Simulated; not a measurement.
## TlCl: the effect of functional

Crystal: TlCl.

```xyz
2
Lattice="0.0000 3.2196 3.2196 3.2196 0.0000 3.2196 3.2196 3.2196 0.0000" Properties=species:S:1:pos:R:3 pbc="T T T"
Tl    0.0000    0.0000    0.0000
Cl    3.2196    3.2196    3.2196
```

The cell comes from a database or a generator and needn't be the stable form of this composition.

Alike in all runs:

```yaml
Program: an electronic-structure code
Task: band structure
Potentials_or_basis: built-in PAW
k_mesh: 7 × 7 × 7
Occupations: fermi-dirac, width 0.05 eV
Spin: no spin polarisation
```

| functional | cutoff | pressure (GPa) |
| --- | --- | --- |
| LDA | 420 eV (not typed: the program's choice for these potentials) | -2.5 |
| PBEsol | 420 eV (not typed: the program's choice for these potentials) | ? |
| RPBE | 420 eV (not typed: the program's choice for these potentials) | 2.7 |
| revPBE | 420 eV (not typed: the program's choice for these potentials) | 2.2 |
| BLYP | 420 eV (not typed: the program's choice for these potentials) | 2.3 |
| r2SCAN | 500 eV (not typed: the program's choice for these potentials) | 0.0 |

**Question.** What does the run with functional PBEsol give?

**Answer.** Pressure -1.0 GPa.

Caveats: the PAW data sets come from PBE, with cores solved anew for the run's functional, which leaves a small shift of forces and pressure.

Runs at the PBE level aren't shown here.

Wall time of the runs with 2 atoms in the input: PBEsol band structure, 2.5 s; RPBE band structure, 2.6 s; BLYP band structure, 3.2 s; LDA band structure, 3.3 s; revPBE band structure, 3.4 s; r2SCAN band structure, 6.3 s. They ran on 2 threads of Arm Neoverse V1. Each time covers all that its run computed. The hosts were shared, so the times are rough. The program was a development build.
